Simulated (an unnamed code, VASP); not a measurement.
## MgSe in VASP and in the unnamed code

Contents of INCAR:

```
SYSTEM = MgSe
  PREC = Accurate
  ENCUT = 520
  EDIFF = 1E-8
  ISMEAR = 0
  SIGMA = 0.01
  LREAL = .False.
  LASPH = .True.
  NELM = 80
  ALGO = Normal
  ISIF = 2
  LWAVE = .False.
  LCHARG = .False.
  GGA = PE
  LEFG = .True.
  NBANDS = 36
```

KPOINTS

```
regular mesh
0
Gamma
  3 3 3
  0 0 0
```

Contents of POSCAR:

```
MgSe
1.0
    6.3322008200      3.6558978480      0.0000000000
   -6.3322008200      3.6558978480      0.0000000000
    0.0000000000      0.0000000000      6.8167178300
Mg Se
6 6
Direct
    0.3333333333      0.0000000000      0.4983122400
    0.6666666667      0.6666666667      0.4983122400
    0.0000000000      0.3333333333      0.4983122400
    0.3333333333      0.3333333333      0.9983122400
    0.6666666667      0.0000000000      0.9983122400
    0.0000000000      0.6666666667      0.9983122400
    0.3333333333      0.0000000000      0.8766877600
    0.6666666667      0.6666666667      0.8766877600
    0.0000000000      0.3333333333      0.8766877600
    0.3333333333      0.3333333333      0.3766877600
    0.6666666667      0.0000000000      0.3766877600
    0.0000000000      0.6666666667      0.3766877600
```

Input for the unnamed code:

```yaml
crystal:
  lattice:
    - [6.33220082, 3.655897848, 0.0]
    - [-6.33220082, 3.655897848, 0.0]
    - [0.0, 0.0, 6.81671783]
  atoms:
    - { symbol: Mg, position: [0.3333333333, 0.0, 0.49831224] }
    - { symbol: Mg, position: [0.6666666667, 0.6666666667, 0.49831224] }
    - { symbol: Mg, position: [0.0, 0.3333333333, 0.49831224] }
    - { symbol: Mg, position: [0.3333333333, 0.3333333333, 0.99831224] }
    - { symbol: Mg, position: [0.6666666667, 0.0, 0.99831224] }
    - { symbol: Mg, position: [0.0, 0.6666666667, 0.99831224] }
    - { symbol: Se, position: [0.3333333333, 0.0, 0.87668776] }
    - { symbol: Se, position: [0.6666666667, 0.6666666667, 0.87668776] }
    - { symbol: Se, position: [0.0, 0.3333333333, 0.87668776] }
    - { symbol: Se, position: [0.3333333333, 0.3333333333, 0.37668776] }
    - { symbol: Se, position: [0.6666666667, 0.0, 0.37668776] }
    - { symbol: Se, position: [0.0, 0.6666666667, 0.37668776] }
kpoints:
  mp_grid: { grid: [3, 3, 3] }
scf:
  occupations: { method: fixed }
hamiltonian:
  xc: pbe
  pseudopotentials: { kind: paw }
output:
  forces: true
  efg: { quadrupole_moments_barn: { Mg: 0.1994 }, contact_densities: true }
  core_levels:
    shells: { Mg: "1s", Se: "3d" }
    counted_from: valence_top
    eps_inf: [4.61, 4.61, 4.724]
    add_spin: false
```

Alike in both runs: task electric field gradients; functional PBE; k mesh 3 × 3 × 3; no spin polarisation.

|  | VASP | unnamed code |
| --- | --- | --- |
| version | VASP 6.6.1 | unnamed code |
| potentials or method | VASP PAW PBE potentials, release 64 (Mg, Se) | plane-wave PAW, scalar-relativistic |
| plane-wave cutoff (eV) | 520 | 420 |
| occupations | gaussian, width 0.01 eV | fixed |
| valence electrons in the cell | 48 | 156 |

VASP gave:

- gap on the k mesh at the Fermi level (eV): 2.66
- rms of the force components (eV/Å): 0.006
- Vzz of the field gradient on the site that differs most (V/Å²): -1.0

Question: Which values does the unnamed code return?

Answer: gap on the k mesh at the Fermi level (eV): 2.67; rms of the force components (eV/Å): 0.006; Vzz of the field gradient on the site that differs most (V/Å²): -1.1.

Atom by atom the forces differ by 0.000 eV/Å (rms over components). The two sets of potentials don't hold the same shells in valence.

PBE gaps usually lie below the measured ones, often by a third to a half.

Cost of the runs:

|  | VASP | unnamed code |
| --- | --- | --- |
| wall time | not given | 69 s |
| run on | 1 core | 1 thread |
| processor | Intel Xeon Platinum 8488C (Sapphire Rapids) | Arm Neoverse V2 |
| launch command | `mpirun -np 1 vasp_std > vasp.out` | `dft run input.yaml --threads 1 --pin off --max-ram 2560MiB --backend cpu --events-out ev --progress --plain --runs-dir out` |

Each time is that of a single run on a host shared with other jobs, which can slow it. A run may also have computed things that aren't shown. The unnamed code was a development build.
